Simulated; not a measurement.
# Calculated field gradients at the nuclei for Li4B2O5

The cell is a Materials Project structure (computed, not necessarily an observed phase), taken as it stands.

```
CELL_PARAMETERS angstrom
4.82985 -3.58924 0.00000
4.82985 3.58924 0.00000
-1.95463 0.00000 5.73304
ATOMIC_POSITIONS crystal
Li 0.67178 0.06539 0.73522
Li 0.34200 0.39027 0.53269
Li 0.06539 0.67178 0.23522
Li 0.39027 0.34200 0.03269
Li 0.60973 0.65800 0.96731
Li 0.93461 0.32822 0.76478
Li 0.65800 0.60973 0.46731
Li 0.32822 0.93461 0.26478
B 0.05524 0.75269 0.84116
B 0.75269 0.05524 0.34116
B 0.24731 0.94476 0.65884
B 0.94476 0.24731 0.15884
O 0.32480 0.14778 0.71514
O 0.14778 0.32480 0.21514
O 0.26321 0.66457 0.98099
O 0.04537 0.95463 0.75000
O 0.66457 0.26321 0.48099
O 0.33543 0.73679 0.51901
O 0.95463 0.04537 0.25000
O 0.73679 0.33543 0.01901
O 0.85222 0.67521 0.78486
O 0.67521 0.85222 0.28486
```

Atoms are numbered from 1 in the order listed; like atoms form one site, named after its first atom.

Level of theory: DFT, r2SCAN, plane waves and PAW, scalar-relativistic, 500 eV cutoff, Γ-centred 4×4×4 k-points, Fermi–Dirac smearing 0.02 eV.

V_zz is the principal component of the electric field gradient with the largest magnitude, η = (V_xx − V_yy)/V_zz and C_Q = eQV_zz/h. Directions are in the Cartesian axes of the cell vectors above, for the atom listed; none is given where the gradient is under 0.02 or η is above 0.95.

Q: Which values are expected at the nuclei?

A: 

| site | first atom | first shell | V_zz (10²¹ V/m²) | η | direction of V_zz (x, y, z) |
| --- | --- | --- | --- | --- | --- |
| Li1 | 1 | 5 O at 1.98–2.35 Å; also 1 Li at 2.49 Å | -0.12 | 0.49 | -0.57 0.82 -0.09 |
| Li2 | 2 | 4 O at 1.95–2.10 Å; also 2 O at 2.87–3.29 Å | 0.094 | 0.73 | 0.02 0.42 0.91 |
| B | 9 | 3 O at 1.36–1.44 Å | 2.68 | 0.54 | 0.02 0.61 0.79 |
| O13 | 13 | 1 B at 1.36 Å, 3 Li at 1.98–2.08 Å; also 2 Li at 2.35–2.70 Å | -6.11 | 0.55 | -0.43 0.68 0.60 |
| O15 | 15 | 1 B at 1.37 Å, 4 Li at 1.95–2.16 Å; also 3 Li at 2.87–3.29 Å | -6.06 | 0.71 | 0.96 0.27 -0.10 |
| O16 | 16 | 2 B at 1.44 Å, 2 Li at 2.14 Å; also 2 Li at 3.16 Å | 8.21 | 0.76 | 0.87 0.00 -0.49 |

At Li1 V_zz points along its shortest bond, to O (within 5°). At B V_zz stands upright on the plane through its three neighbours (within 3°).

At this cell the principal stresses reach 5 GPa in size with r2SCAN, which can matter for small gradients. The largest force is 0.3 eV/Å, so the atoms aren't at the calculated equilibrium and relaxing them would move these values. With these PAW files V_zz is typically within 2 to 3 % of all-electron values, but misses above 10 % occur on Li.

The run behind this (22 atoms in its input) needed 32 s (wall time) on one thread of Intel Xeon 6975P-C (Granite Rapids). Launch command: `dft run input.yaml --threads 1 --pin off --max-ram 2560MiB --backend cpu --events-out ev --progress --plain --runs-dir out`. The host was shared, and the program was a development build.
